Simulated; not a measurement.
# What DFT gives for NaP

```
P Na
1.0
     5.95855    0.00000    0.00000
     0.00000    5.56874    0.00000
     0.00000    0.00000   10.00854
P Na
8 8
Direct
  0.42870 0.40200 0.13410
  0.07130 0.59800 0.63410
  0.92870 0.09800 0.86590
  0.57130 0.90200 0.36590
  0.30860 0.14040 0.28380
  0.19140 0.85960 0.78380
  0.80860 0.35960 0.71620
  0.69140 0.64040 0.21620
  0.41740 0.90890 0.03180
  0.08260 0.09110 0.53180
  0.91740 0.59110 0.96820
  0.58260 0.40890 0.46820
  0.13380 0.63670 0.33130
  0.36620 0.36330 0.83130
  0.63380 0.86330 0.66870
  0.86620 0.13670 0.16870
```

Level: r2SCAN, no spin polarisation; 500 eV; 5×5×3 Γ-centred mesh; fermi-dirac occupations (width 0.1 eV); the program, fixed geometry.

**Question.** Which element gives electrons and which takes them?

**Answer.** Bader charges in e: Na +0.83, P -0.87 to -0.79. In the mean Na gives up most and P takes most.

**Question.** Which atom feels the largest force, and which way?

**Answer.** The largest is on P1 (and as large on other atoms): 0.33 eV/Å, components (-0.01, 0.16, -0.28). It makes 154° with the line to a nearest neighbour, P5 at 2.21 Å, pointing away from it.

**Question.** What is the band gap?

**Answer.** The gap on the k mesh is 1.22 eV; the mesh may miss the band edges, so the true gap of this level can be smaller.

**Question.** Is the cell too large or too small?

**Answer.** The pressure is 1.3 GPa (compression positive), so with the atoms held at these fractions the cell would first expand.

**Question.** Is it stable against the elements?

**Answer.** -0.51 eV an atom against the elements' usual phases (free molecules for gases, crystals otherwise, with no correction for O₂ or N₂), so it is bound against them; other compounds may still compete. Relaxing would lower it.

Origin: a database entry at a rescaled volume. Caveats: an odd or shifted mesh can miss the band edges, so this level's true gap may be smaller.

The run behind this (16 atoms in its input) took 4.7 min of wall time on one thread (processor not recorded). The program was a development build.
